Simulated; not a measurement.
**Bands of Cs₂PdC₂**

```
Cs Pd C
1.0
     5.62360    0.00000    0.00000
    -2.81180    4.87018    0.00000
     0.00000    0.00000    5.29760
Cs Pd C
2 1 2
Cartesian
  0.0000 3.2468 1.4494
  2.8118 1.6234 3.8482
  0.0000 0.0000 0.0000
  0.0000 0.0000 2.0189
  0.0000 0.0000 3.2787
```

Atoms are numbered in the order listed.

The cell is COD entry 1526416, as deposited and not checked against the literature; nothing was relaxed.

Spin–orbit coupling is left out, though it moves levels of the heavy atoms by tenths of an eV or more.

All numbers below come from an electronic-structure code, DFT, PBE, all-electron LAPW, scalar-relativistic.

The runs use a Γ-centred 6×6×5 k mesh, Fermi–Dirac smearing of 0.08 eV, basis error target 0.5 meV/atom, no spin polarisation.

Points in fractions of the reciprocal vectors of this cell: Γ (0, 0, 0), M (0.5, 0, 0), K (0.333, 0.333, 0), A (0, 0, 0.5), L (0.5, 0, 0.5), H (0.333, 0.333, 0.5). The path joins them by straight lines in the order Γ–M–K–Γ–A–L–H–A–L; legs that retrace an earlier one aren't tabulated. Energies are in eV from the top of the valence band.

(1) Metal or insulator at this level of theory?

(2) Tabulate bands 65 to 70, counted from the lowest band of the run, along the path.

Results:

(1) An insulator or semiconductor: gap 1.76 eV, indirect from L (0.5, 0, 0.5) to A (0, 0, 0.5).

(2) 
```
k (1/Å)  point  band 65  band 66  band 67  band 68  band 69  band 70
   0.00      Γ    -1.14    -1.13    -1.13     2.67     3.41     4.25
   0.09           -1.13    -1.13    -1.08     2.66     3.21     4.08
   0.18           -1.13    -1.13    -0.95     2.64     2.87     3.86
   0.28           -1.14    -1.13    -0.80     2.57     2.64     3.68
   0.37           -1.16    -1.13    -0.66     2.39     2.63     3.54
   0.46           -1.19    -1.14    -0.56     2.31     2.62     3.46
   0.55           -1.21    -1.15    -0.51     2.29     2.61     3.41
   0.65      M    -1.22    -1.15    -0.50     2.29     2.60     3.40
   0.70           -1.22    -1.15    -0.50     2.29     2.60     3.42
   0.75           -1.22    -1.16    -0.51     2.30     2.59     3.47
   0.80           -1.22    -1.16    -0.51     2.31     2.58     3.56
   0.86           -1.22    -1.17    -0.52     2.33     2.56     3.68
   0.91           -1.22    -1.18    -0.53     2.36     2.52     3.82
   0.96           -1.21    -1.20    -0.53     2.39     2.48     3.95
   1.02      K    -1.21    -1.21    -0.53     2.44     2.44     4.00
   1.12           -1.21    -1.19    -0.53     2.34     2.53     3.95
   1.23           -1.20    -1.16    -0.54     2.28     2.60     3.94
   1.34           -1.17    -1.14    -0.60     2.30     2.62     3.81
   1.44           -1.15    -1.13    -0.73     2.45     2.63     3.78
   1.55           -1.13    -1.13    -0.90     2.64     2.76     3.86
   1.66           -1.13    -1.13    -1.07     2.66     3.16     4.05
   1.76      Γ    -1.14    -1.13    -1.13     2.67     3.41     4.25
   1.85           -1.13    -1.13    -1.12     2.72     3.44     3.84
   1.93           -1.13    -1.13    -1.08     2.86     3.37     3.37
   2.02           -1.06    -1.06    -1.02     2.92     2.92     3.09
   2.10           -0.96    -0.74    -0.74     2.51     2.51     3.37
   2.19           -0.93    -0.43    -0.43     2.14     2.14     3.67
   2.27           -0.92    -0.18    -0.18     1.87     1.87     3.94
   2.36      A    -0.93    -0.08    -0.08     1.76     1.76     4.06
   2.45           -0.93    -0.08    -0.08     1.79     1.80     4.08
   2.54           -0.93    -0.08    -0.07     1.86     1.90     4.13
   2.63           -0.92    -0.07    -0.05     1.92     2.06     4.18
   2.72           -0.90    -0.07    -0.03     1.94     2.26     4.21
   2.82           -0.87    -0.07    -0.02     1.91     2.47     4.24
   2.91           -0.84    -0.06     0.00     1.87     2.63     4.30
   3.00      L    -0.83    -0.06     0.00     1.84     2.70     4.36
   3.05           -0.82    -0.06     0.00     1.85     2.68     4.36
   3.11           -0.81    -0.07    -0.01     1.89     2.62     4.38
   3.16           -0.80    -0.07    -0.03     1.95     2.54     4.39
   3.21           -0.78    -0.08    -0.04     2.01     2.45     4.37
   3.27           -0.76    -0.08    -0.06     2.09     2.36     4.37
   3.32           -0.74    -0.08    -0.07     2.16     2.29     4.38
   3.37      H    -0.74    -0.08    -0.08     2.22     2.22     4.39
   3.48           -0.76    -0.08    -0.07     2.14     2.30     4.36
   3.59           -0.81    -0.07    -0.05     2.11     2.30     4.28
   3.69           -0.87    -0.07    -0.05     2.07     2.22     4.24
   3.80           -0.91    -0.07    -0.05     2.00     2.09     4.20
   3.90           -0.93    -0.08    -0.07     1.90     1.93     4.15
   4.01           -0.93    -0.08    -0.08     1.80     1.81     4.08
   4.12      A    -0.93    -0.08    -0.08     1.76     1.76     4.06
```

Timing: the run behind this (5 atoms in its input) took 9.8 min of wall time on 2 threads of Arm Neoverse V1. The command was `dft run input.yaml --threads 2 --pin off --max-ram 6144MiB --backend cpu --events-out ev --progress --plain --runs-dir out`. The host was shared, and the program was a development build.
